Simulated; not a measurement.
AgPd, 6 atoms in the cell. The cell holds a slab with vacuum, 6 atoms: a = 2.814 Å, b = 2.814 Å, c = 26.697 Å, α = 90.00°, β = 90.00°, γ = 120.00°.  The cell isn't the ideal one: the (0 0 1) slab of AgPd, cut from the database cell, not relaxed.

* Program: an electronic-structure code
* Task: single point
* Functional: PBE
* Potentials or basis: built-in PAW
* Cutoff: 420 eV (not typed: the program's choice for these potentials)
* k mesh: 11 × 11 × 1
* Occupations: fermi-dirac, width 0.05 eV
* Spin: no spin polarisation
* Boundary along the surface normal: dipole_correction
* Miller: [0, 0, 1]
* Bulk formula: AgPd

Potentials or basis: built-in PAW.

Run with:

```sh
$ dft run input.yaml --threads 4 --pin off --max-ram 11264MiB --backend cpu --events-out ev --progress --plain --runs-dir out
```

Hardware: 4 threads of AMD EPYC 7B13 (Zen 3), with other jobs on the host.

Q: Estimate the wall time of this run.

A: Run time: 4.4 s on 4 threads of AMD EPYC 7B13 (Zen 3) (shared host), peak memory 0.66 GiB. Counts: scf iterations 9, plane waves 3605, k points 16, bands 67.
